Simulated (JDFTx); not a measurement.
LaP under changes of volume

One of the cells (27.339 Å³/atom); the others are scaled copies at fixed shape and fractional positions:

```xyz
2
Lattice="0.0000 3.0125 3.0125 3.0125 0.0000 3.0125 3.0125 3.0125 0.0000" Properties=species:S:1:pos:R:3 pbc="T T T"
La    0.0000    0.0000    0.0000
P     3.0125    3.0125    3.0125
```

| Item | Value |
| --- | --- |
| Program | JDFTx 1.7.0 (patched build) |
| Functional | r2SCAN |
| Potentials or basis | SG15-PBE-1.2 with smoothed tails |
| Cutoff | 1088 eV |
| Density cutoff | 8708 eV |
| k mesh | 6 × 6 × 6 |
| Occupations | fermi-dirac, width 0.05 eV |
| Spin | no spin polarisation |

| volume (Å³/atom) | energy over the lowest point (meV/atom) | pressure (GPa) |
| --- | --- | --- |
| 25.699 | 48.37 | 7.5 |
| 26.245 | 26.51 | 5.3 |
| 26.792 | 11.61 | 3.4 |
| 27.339 | ? | ? |
| 27.886 | 0.00 | 0.1 |
| 28.432 | 2.14 | -1.3 |
| 28.979 | 8.90 | -2.6 |

What does the run at 27.339 Å³/atom give?

Energy over the lowest point 2.97 meV/atom; pressure 1.7 GPa.

Worked out: A Birch-Murnaghan fit of order 3 (a polynomial in V^(-2/3)) to the other rows has its minimum at 27.92 Å³/atom with B0 = V·E''(V) = 76 GPa and B' = 4.2. It gives 2.97 meV/atom at 27.339 Å³/atom, against the run's 2.97, and -dE/dV = 1.7 GPa, against 1.7.

Energies are extrapolated to zero smearing.

Caveats: the potentials were made for another functional, which shifts forces and pressure.

Run times: 7 timed runs behind this (r2SCAN equation of state; inputs of 2 atoms) took 2 to 2.5 min of wall time each (median 2.3 min), on 2 threads of Intel Xeon 6975P-C (Granite Rapids). Launch command: `jdftx -c 2 -i LaP.in -o LaP.out`. The hosts were shared, so the times are rough.
